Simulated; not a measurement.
From the elastic tensor of HfCo to moduli and sound speeds

These are results of DFT PBEsol, scalar-relativistic, plane waves, PAW, not measurements. Settings: 420 eV plane-wave cutoff, Γ-centred 14×14×14 mesh, Fermi-Dirac smearing of 0.15 eV. No spin polarisation.

The structure is cubic, space group Pm-3m (No. 221). Conventional cell: a = 3.111 Å, b = 3.111 Å, c = 3.111 Å, α = 90.00°, β = 90.00°, γ = 90.00°. Hf (site symmetry m-3m) has 8 Co at 2.69 Å as nearest neighbours. Co (site symmetry m-3m) has 8 Hf at 2.69 Å as nearest neighbours.

In a metal, frequencies and elastic constants depend on the k mesh and the smearing, soft modes and shear constants most. Spin polarisation was left out, and a magnetic state may lie lower. Spin–orbit coupling is left out, which can shift energies with elements as heavy as these.

Relaxed-ion constants (GPa, on the Cartesian axes of the calculation):
C11 = 242.7, C12 = 145.3, C13 = 145.3, C22 = 242.7, C23 = 145.3, C33 = 242.7, C44 = 53.5, C55 = 53.5, C66 = 53.5 GPa; the others vanish.

Density 13.089 g/cm³; 2 atoms in 30.12 Å³.

The values that follow are for a polycrystal of randomly turned grains, by Hill's mean where one number stands.

With S = C⁻¹: B_V = (C11+C22+C33+2(C12+C13+C23))/9, G_V = (C11+C22+C33−C12−C13−C23+3(C44+C55+C66))/15, 1/B_R = S11+S22+S33+2(S12+S13+S23), 15/G_R = 4(S11+S22+S33−S12−S13−S23)+3(S44+S55+S66); Hill is their mean. Then v_l = √((B+4G/3)/ρ), v_t = √(G/ρ), v_m = [(2/v_t³+1/v_l³)/3]^(−1/3) and Θ = (ħ/k_B)·v_m·(6π²n/V)^(1/3) for n atoms in the volume V; E = 9BG/(3B+G), ν = (3B−2G)/(2(3B+G)) and A^U = 5G_V/G_R + B_V/B_R − 6.

```
Bulk modulus, Voigt / Reuss / Hill          : 177.8 / 177.8 / 177.8 GPa
Shear modulus, Voigt / Reuss / Hill         : 51.6 / 51.5 / 51.5 GPa
Young's modulus                             : 141 GPa
Poisson ratio                               : 0.368
Pugh ratio B/G                              : 3.45 (over 1.75, the rule of thumb for ductile)
Universal anisotropy index                  : 0.01
Longitudinal and transverse sound speeds    : 4339 and 1984 m/s
Debye temperature from the mean sound speed : 270 K
```

Cost: 1 run of about 2.3 core-minutes, on Arm Neoverse V2 (shared hosts).